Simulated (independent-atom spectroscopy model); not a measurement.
Line intensities are computed for a thin foil, without absorption or detector efficiency. Only a fixed set of main lines is modelled (Kα, Kβ; from Sc Lℓ, Lη, Lα, Lβ1-4,6,15, Lγ1-3; from Gd Mα and Mβ, which are rough), and Siegbahn partners within 80 eV are merged at their weighted mean. Lines under 0.5 % are left out. Conditions: 200 keV beam, spectrum up to 20 keV.

Q: Every element of the compound shows at least one peak. Which elements are present, and in what ratio?

```tsv
energy (keV)	relative intensity
0.183	100.0
1.686	1.1
1.922	28.7
1.996	12.3
2.068	1.8
14.933	16.0
16.734	2.6
```

In this model the signal per atom, relative to the largest, is 0.290 for the peak at 0.183, 1.00 for the peak at 1.922.

A: YB₁₂. Assignments: 0.183 B Kα1,2, 1.686 Y Lℓ, 1.922 Y Lα1,2, 1.996 Y Lβ1, 2.068 Y Lβ3,4, 14.933 Y Kα1,2, 16.734 Y Kβ1,3. Intensity over signal per atom gives B 100.0/0.290 ≈ 340, Y 28.7/1.00 ≈ 29, in the ratio 12 : 1.
